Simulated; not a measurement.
# SnP: the cost of one run

Method: DFT PBE, scalar-relativistic, plane waves, PAW.

4 further runs of the same task are left out: 4 set aside as unsound or not needed.

### Step 1. The starting structure

Symmetry: I4mm, No. 107, tetragonal system. Conventional cell: a = 3.866 Å, b = 3.866 Å, c = 6.104 Å, α = 90.00°, β = 90.00°, γ = 90.00°. Sn (site symmetry 4mm) has 5 P at 2.64 to 2.77 Å as nearest neighbours. Around P (site symmetry 4mm) lie 5 Sn at 2.64 to 2.77 Å.

Structure file:

```
CELL_PARAMETERS angstrom
-1.93289 1.93289 3.05221
1.93289 -1.93289 3.05221
1.93289 1.93289 -3.05221
ATOMIC_POSITIONS crystal
Sn 0.99817 0.99817 0.00000
P 0.42983 0.42983 0.00000
```

This cell was relaxed beforehand with the same method: volume 22.81 Å³/atom, gap on the mesh none (metal).

### Step 2. The scan

The energy is mapped over the lattice constants a and c of the conventional cell.

- lattice constant a (and b): 5 values from 3.750 to 3.982 Å
- lattice constant c: 5 values from 5.799 to 6.410 Å

Nothing else is relaxed (fractional coordinates fixed). Energies count from the relaxed crystal. Points are written as (first, second).

### Step 3. Grid point (3.750 Å, 6.410 Å)

The input, input.yaml:

```yaml
crystal:
  lattice:
    - [-1.8749, 1.8749, 3.20485]
    - [1.8749, -1.8749, 3.20485]
    - [1.8749, 1.8749, -3.20485]
  atoms:
    - { symbol: Sn, position: [0.998166219, 0.998166219, 0.0] }
    - { symbol: P, position: [0.429833781, 0.429833781, 0.0] }
basis:
  ecutwfc: 420
kpoints:
  mp_grid: { grid: [16, 16, 16] }
hamiltonian:
  xc: pbe
scf:
  occupations: { method: gaussian, width: 0.15 }
output:
  forces: true
  stress: true
  eigenvalues: true
```

Command:

```sh
$ dft run input.yaml --threads 1 --pin off --max-ram 2048MiB --backend cpu --events-out ev --progress --plain --runs-dir out
```

Q: Estimate wall time and peak memory on 1 thread of Arm Neoverse V2, shared host.

About 17 s, with a peak of 0.52 GiB.
